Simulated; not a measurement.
Crystal: YbCu2Si2.

```
Yb Cu Si
1.0
    -2.01830    2.01830    4.90160
     2.01830   -2.01830    4.90160
     2.01830    2.01830   -4.90160
Yb Cu Si
1 2 2
Direct
  0.00000 0.00000 0.00000
  0.25000 0.75000 0.50000
  0.75000 0.25000 0.50000
  0.38076 0.38076 0.00000
  0.61924 0.61924 0.00000
```

The cell comes from a database or a generator and needn't be the stable form of this composition.

| Quantity | Value |
| --- | --- |
| Program | unnamed code |
| Task | single point |
| Functional | PBE |
| Potentials or basis | built-in PAW |
| Cutoff | 420 eV (not typed: the program's choice for these potentials) |
| k mesh | 9 × 9 × 9 |
| Occupations | fermi-dirac, width 0.05 eV |
| Spin | collinear spin, ferromagnetic start |
| Starting moments | [1.0, 0.6, 0.6, 0.0, 0.0] μB |

On this cell: pressure -0.5 GPa; largest force 0.012 eV/Å; net moment 0.00 μB per cell; band gap on the k mesh none (metal or under the smearing width).

The same run follows on a disturbed copy (atoms moved at random, drawn with an rms of 0.05 Å):

```xyz
5
Lattice="-2.0183 2.0183 4.9016 2.0183 -2.0183 4.9016 2.0183 2.0183 -4.9016" Properties=species:S:1:pos:R:3 pbc="T T T"
Yb    0.0251    0.0470    0.0060
Cu    1.9963    0.0471    2.4338
Cu   -0.0490    2.0428    2.4218
Si    0.0112   -0.0139    3.6919
Si    0.0451   -0.0237    6.0959
```

Q: What changes?

A: The energy (extrapolated to zero smearing) moves by +16.0 meV/atom; pressure 0.1 GPa; largest force 1.110 eV/Å; net moment 0.00 μB per cell; band gap on the k mesh none (metal or under the smearing width).

Forces in eV/Å, atoms in the order of the input:
```
Yb  -0.057 -0.255 -0.116
Cu   0.178 -0.397  0.126
Cu   0.595 -0.158  0.214
Si  -0.112  0.285  0.546
Si  -0.603  0.525 -0.770
```

Stress tensor (GPa, compression positive):
```
 0.01  0.13  0.69
 0.13 -0.35 -0.35
 0.69 -0.35  0.55
```

Caveats: spin-orbit coupling is left out, which moves the levels of the heavy elements; without U or exact exchange the f levels are misplaced, which can close gaps and shift moments and volumes; the starting moments weren't kept.

Run times: of two timed runs behind this (PBE single point; inputs of 5 atoms), the shorter took 23 s of wall time and the longer 3.8 min, on 2 threads of AMD EPYC 7B13 (Zen 3). Launch command: `dft run input.yaml --threads 2 --pin off --max-ram 5120MiB --backend cpu --events-out ev --progress --plain --runs-dir out`. The hosts were shared with other jobs. The program was a development build.
